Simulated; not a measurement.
# Al2ZnS4: a relaxation

The task: find the equilibrium cell of Al2ZnS4.

Program: an electronic-structure code. Level of theory: DFT PBE+D3(BJ), scalar-relativistic, plane waves, PAW. These are calculated values, not measurements.

1 further run of the same task is left out (it didn't finish).

**1. The starting structure**

Symmetry: R-3m, No. 166, trigonal system. The conventional cell has a = 3.696 Å, b = 3.696 Å, c = 36.581 Å, α = 90.00°, β = 90.00°, γ = 120.00°. Around Al (site symmetry 3m) lie 4 S at 2.22 to 2.33 Å. Around Zn (site symmetry -3m) lie 6 S at 2.50 Å. S (site symmetry 3m) has 3 Al at 2.33 Å as nearest neighbours. S (site symmetry 3m) has 1 Al at 2.22 Å and 3 Zn at 2.50 Å as nearest neighbours.

As a file:

```xyz
7
Lattice="1.8478 1.0669 12.1938 -1.8478 1.0669 12.1938 0.0000 -2.1337 12.1938" Properties=species:S:1:pos:R:3 pbc="T T T"
Al    0.0000    0.0000    8.6738
Al    0.0000    0.0000   27.9076
Zn    0.0000    0.0000    0.0000
S     0.0000    0.0000    4.4600
S     0.0000    0.0000   32.1215
S     0.0000    0.0000   25.6889
S     0.0000    0.0000   10.8925
```

The structure comes from the Materials Project (structure only).

**2. Quick check of gap, pressure and forces**

Input file input.yaml:

```yaml
crystal:
  lattice:
    - [1.8478440382, 1.0668532529, 12.1938076707]
    - [-1.8478440382, 1.0668532529, 12.1938076707]
    - [0.0, -2.1337065057, 12.1938076707]
  atoms:
    - { symbol: Al, position: [0.23711, 0.23711, 0.23711] }
    - { symbol: Al, position: [0.76289, 0.76289, 0.76289] }
    - { symbol: Zn, position: [0.0, 0.0, 0.0] }
    - { symbol: S, position: [0.121919, 0.121919, 0.121919] }
    - { symbol: S, position: [0.878081, 0.878081, 0.878081] }
    - { symbol: S, position: [0.70224, 0.70224, 0.70224] }
    - { symbol: S, position: [0.29776, 0.29776, 0.29776] }
basis:
  ecutwfc: 420
kpoints:
  mp_grid: { grid: [6, 6, 6] }
hamiltonian:
  xc: pbe
  dispersion: d3bj
scf:
  occupations: { method: gaussian, width: 0.1 }
output:
  forces: true
  stress: true
  eigenvalues: true
```

The run is started by

```sh
$ dft run input.yaml --threads 4 --pin off --max-ram 9216MiB --backend cpu --events-out ev --progress --plain --runs-dir out
```

Standard output, shortened:

```text
Warning: RAYON_NUM_THREADS=4 ignored (pool sized by the plan → 4); use --threads N
[...]
Pseudopotentials: kind: paw
Pseudopotential: Al, paw, valence charge 3, recommended cutoff 420 eV (normal), Al.paw
Pseudopotential: Zn, paw, valence charge 12, recommended cutoff 420 eV (normal), Zn.paw
Pseudopotential: S, paw, valence charge 6, recommended cutoff 420 eV (normal), S.paw
Functional definition: PBE
[...]
Crystal: 7 atoms, lattice volume = 144.232 Å³
Basis set: ecut = 420 eV, 2831 PW (Γ), FFT grids on a1−a3, a2−a3, a3, exchange–correlation on 50×50×180 points (8 copies of the dense FFT grid, shifted against one another)
Bands: 28, of which v1, the nominal top of the filled ones, is band 21 counted from 1 (20 counted from 0)
[...]
Free energy (F): -8010.675222 eV
[...]
E sigma→0 (E₀):  -8010.675222 eV
Fermi energy:    6.276378 eV
[...]
--- Forces (eV/Å), atoms counted from 1 ---
  atom   1  Al     0.00000000     0.00000000     0.78096212
  atom   2  Al    -0.00000000    -0.00000000    -0.78096212
  atom   3  Zn     0.00000000     0.00000000     0.00000000
  atom   4  S      0.00000000     0.00000000     0.16381913
  atom   5  S     -0.00000000    -0.00000000    -0.16381913
  atom   6  S     -0.00000000     0.00000000     0.52521811
  atom   7  S      0.00000000    -0.00000000    -0.52521811
[...]
--- Stress (GPa, compression-positive) ---
       -1.768183       0.000000      -0.000000
        0.000000      -1.768183      -0.000000
       -0.000000      -0.000000      -3.633163
  P = ⅓ Tr σ = -2.3898 GPa (-23.898 kbar)
--- Band table (eV; the first three rows and the last of 32) ---
[... band rows left out ...]
[...]
```

Wall time 3.1 s (4 threads of an x86-64 CPU, shared host); peak memory 0.55 GiB.

The probe gives pressure -2.4 GPa, largest force 0.78 eV/Å, gap on this mesh 1.38 eV. With stress or forces this large, a rough relaxation on a coarse mesh goes ahead of the careful one.

[end of part 1 of 3]
